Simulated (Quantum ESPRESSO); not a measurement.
The system is ZrOs.

```
Os Zr
1.0
     3.26300    0.00000    0.00000
     0.00000    3.26300    0.00000
     0.00000    0.00000    3.26300
Os Zr
1 1
Direct
  0.00000 0.00000 0.00000
  0.50000 0.50000 0.50000
```

```yaml
Program: Quantum ESPRESSO 7.5
Task: single point
Functional: PBE
Potentials_or_basis: SSSP 1.3 efficiency PBE
Cutoff: 748 eV
Density_cutoff: 5987 eV
k_mesh: 8 × 8 × 8
Occupations: fermi-dirac, width 0.05 eV
Spin: no spin polarisation
```

On this cell: pressure 3.3 GPa; largest force zero by symmetry; band gap on the k mesh none (metal or under the smearing width).

The same run follows on a disturbed copy (atoms moved at random, drawn with an rms of 0.05 Å):

```
Os Zr
1.0
     3.26300    0.00000    0.00000
     0.00000    3.26300    0.00000
     0.00000    0.00000    3.26300
Os Zr
1 1
Direct
  0.00429 0.00288 0.99555
  0.49590 0.51690 0.50488
```

Problem. What does the disturbed cell give?

Solution. The energy (extrapolated to zero smearing) moves by +7.5 meV/atom; pressure 3.6 GPa; largest force 0.493 eV/Å; band gap on the k mesh none (metal or under the smearing width).

Forces on the atoms (eV/Å):
```
Os  -0.220  0.367  0.244
Zr   0.220 -0.367 -0.244
```

Stress tensor (GPa, compression positive):
```
 3.58 -0.09 -0.06
-0.09  3.55  0.10
-0.06  0.10  3.57
```

Of two timed runs behind this (PBE single point; inputs of 2 atoms), the shorter took 34 s of wall time and the longer 2.5 min, on one thread of Arm Neoverse V1. Launch command: `OMP_NUM_THREADS=1 pw.x -in pw.in > pw.out`. The hosts were shared, so the times are rough.
